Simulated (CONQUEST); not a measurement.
# CdTe under changes of volume

One of the cells (32.922 Å³/atom); the others are scaled copies at fixed shape and fractional positions:

```
CELL_PARAMETERS angstrom
4.53255 0.00000 0.00000
0.00000 4.53255 0.00000
0.00000 0.00000 6.41000
ATOMIC_POSITIONS crystal
Te 0.00000 0.50000 0.25000
Te 0.50000 0.00000 0.75000
Cd 0.00000 0.00000 0.00000
Cd 0.50000 0.50000 0.50000
```

* Program: CONQUEST 1.3
* Functional: PBE
* Potentials or basis: PseudoDojo NC PBE, DZ, grid of 48 × 48 × 60 points
* k mesh: 6 × 6 × 4
* Occupations: fermi-dirac, width 0.05 eV
* Spin: no spin polarisation

```csv
volume (Å³/atom),energy over the lowest point (meV/atom),pressure (GPa),gap on the mesh (eV)
30.947,?,?,?
31.605,128.36,9.3,0.88
32.263,92.88,8.0,0.79
32.922,63.03,6.6,0.71
33.580,37.99,5.6,0.63
34.239,16.96,4.6,0.56
34.897,0.00,3.7,0.48
```

Q: What does the run at 30.947 Å³/atom give?

A: Energy over the lowest point 169.56 meV/atom; pressure 10.8 GPa; gap on the mesh 0.97 eV.

Worked out: A Birch-Murnaghan fit of order 3 (a polynomial in V^(-2/3)) to the other rows has no minimum within the range. It gives 169.96 meV/atom at 30.947 Å³/atom, against the run's 169.56, and -dE/dV = 11.0 GPa, against 10.8. A straight line through the other rows of the gap, of slope -3.99 eV per unit of ln V, extrapolates to 0.96 eV, against the run's 0.97.

Energies are extrapolated to zero smearing.

Caveats: the atomic basis is small; spin-orbit coupling is left out, which moves the levels of the heavy elements; the basis of atomic orbitals isn't converged, which shifts pressures, moduli and gaps; the run breaks the cell's symmetry a little (some runs).

A mesh can miss the band edges.

Timing: 7 timed runs behind this (PBE equation of state) needed 17 to 21 s of wall time each (median 18 s), on one thread of Intel Xeon 6975P-C (Granite Rapids). Launch command: `Conquest`. The hosts were shared, so the times are rough.
